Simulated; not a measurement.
# BiPd: course of a relaxation

All numbers below come from an electronic-structure code, DFT PBEsol, scalar-relativistic, plane waves, PAW. Settings: 420 eV cutoff, 12×12×10 k-mesh, Gaussian smearing of 0.10 eV, no spin polarisation.

What was changed: uniaxial strain along c, with a, b and atoms relaxed: -4.5 %.

Spin–orbit coupling is left out, which can shift energies with elements as heavy as these.

Command:

```bash
dft run input.yaml --threads 1 --pin off --max-ram 2560MiB --backend cpu --events-out ev --progress --plain --runs-dir out
```

Input:

```yaml
crystal:
  lattice:
    - [4.3024209921, 0.0, 0.0]
    - [-2.1512104961, 3.726005877, 0.0]
    - [0.0, 0.0, 5.3885892292]
  atoms:
    - { symbol: Bi, position: [0.3333333331, 0.6666666669, 0.25] }
    - { symbol: Bi, position: [0.6666666669, 0.3333333331, 0.75] }
    - { symbol: Pd, position: [0.0, 0.0, 0.0] }
    - { symbol: Pd, position: [0.0, 0.0, 0.5] }
basis:
  ecutwfc: 420
kpoints:
  mp_grid: { grid: [12, 12, 10] }
hamiltonian:
  xc: pbesol
scf:
  occupations: { method: gaussian, width: 0.1 }
output:
  forces: true
  stress: true
  eigenvalues: true
relax:
  adjacent_minimum: "off"
  f_tol: 0.008
  max_steps: 40
  cell: { stress_tol: 0.015, fix: [c, angles] }
```

F is the free energy. Steps run on the plane waves of an earlier cell, but the last one, and at times one on the way, on a freshly chosen basis, so a repeated geometry can differ a little in energy. The held parts of the cell keep their stress, so P needn't end at zero.

Steps:

```tsv
step	F − F(1) (eV)	largest force component (eV/Å)	V (Å³/atom)	P (GPa)
1	0.0000	0.000	21.596	2.85
2	0.0049	0.000	22.264	-0.42
3	-0.0052	0.000	21.890	1.34
4	-0.0052	0.000	21.879	1.39
5	-0.0055	0.000	21.879	1.39
```

Relaxed structure:

```yaml
crystal:
  lattice:
    - [4.33051, 0.00000, 0.00000]
    - [-2.16526, 3.75034, 0.00000]
    - [0.00000, 0.00000, 5.38859]
  atoms:
    - { symbol: Bi, position: [0.33333, 0.66667, 0.25000] }
    - { symbol: Bi, position: [0.66667, 0.33333, 0.75000] }
    - { symbol: Pd, position: [0.00000, 0.00000, 0.00000] }
    - { symbol: Pd, position: [0.00000, 0.00000, 0.50000] }
```

The structure is hexagonal, space group P6_3/mmc (No. 194). The conventional cell has a = 4.331 Å, b = 4.331 Å, c = 5.389 Å, α = 90.00°, β = 90.00°, γ = 120.00°. Bi (site symmetry -6m2) has 6 Pd at 2.84 Å as nearest neighbours. Around Pd (site symmetry -3m) lie 2 Pd at 2.69 Å and 6 Bi at 2.84 Å.

The run converged. Time: 3.3 min on 1 thread of Intel(R) Xeon(R) Platinum 8259CL CPU @ 2.50GHz (Skylake/Cascade Lake), on a shared host, peak memory 0.9 GiB.